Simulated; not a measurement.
# Strain response of Hg4Pt

The calculation used DFT PBEsol, scalar-relativistic, plane waves, PAW. (420 eV cutoff, 6×6×6 k-mesh, Gaussian smearing of 0.10 eV, no spin polarisation)

The relaxed crystal:

```yaml
crystal:
  lattice:
    - [6.22888, 0.00000, 0.00000]
    - [0.00000, 6.22888, 0.00000]
    - [0.00000, 0.00000, 6.22888]
  atoms:
    - { symbol: Hg, position: [0.25000, 0.25000, 0.25000] }
    - { symbol: Hg, position: [0.75000, 0.25000, 0.25000] }
    - { symbol: Hg, position: [0.25000, 0.25000, 0.75000] }
    - { symbol: Hg, position: [0.25000, 0.75000, 0.25000] }
    - { symbol: Hg, position: [0.75000, 0.75000, 0.75000] }
    - { symbol: Hg, position: [0.25000, 0.75000, 0.75000] }
    - { symbol: Hg, position: [0.75000, 0.75000, 0.25000] }
    - { symbol: Hg, position: [0.75000, 0.25000, 0.75000] }
    - { symbol: Pt, position: [0.00000, 0.00000, 0.00000] }
    - { symbol: Pt, position: [0.50000, 0.50000, 0.50000] }
```

Deformation: biaxial strain in the a-b plane, with the length and tilt of c and the atoms relaxed, all within the symmetry that the strain leaves. Energies are extrapolated to zero smearing.

Spin–orbit coupling is left out, which can shift energies with elements as heavy as these.

```csv
strain (%),ΔE (meV/atom),a (Å),b (Å),c (Å)
-3.0,11.6,6.042,6.042,6.492
-2.0,5.0,6.104,6.104,6.400
-1.0,1.2,6.167,6.167,6.311
+0.0,0.0,6.229,6.229,6.229
+1.0,1.3,6.291,6.291,6.146
+2.0,5.1,6.353,6.353,6.075
```

**Question.** What stiffness (1/V) d²E/dε² at zero strain does a cubic fit over all points give?

**Answer.** A cubic fit gives (1/V) d²E/dε² = 168 GPa at zero strain (twice the biaxial modulus).

**Question.** How does the free axis c answer a small strain?

**Answer.** Between the innermost points its strain is -1.32 times the applied one.

Wall-clock times with 10 atoms in the input, where recorded: PBEsol single point, 36 s on one thread of Intel Xeon Platinum 8488C (Sapphire Rapids); PBEsol cell relaxation (5 runs), 4 to 5.5 min each on one thread of Arm Neoverse V2. Launch command: `dft run input.yaml --threads 1 --pin off --max-ram 2560MiB --backend cpu --events-out ev --progress --plain --runs-dir out`. Each time covers all that its run computed. The hosts were shared, so the times are rough. The program was a development build.
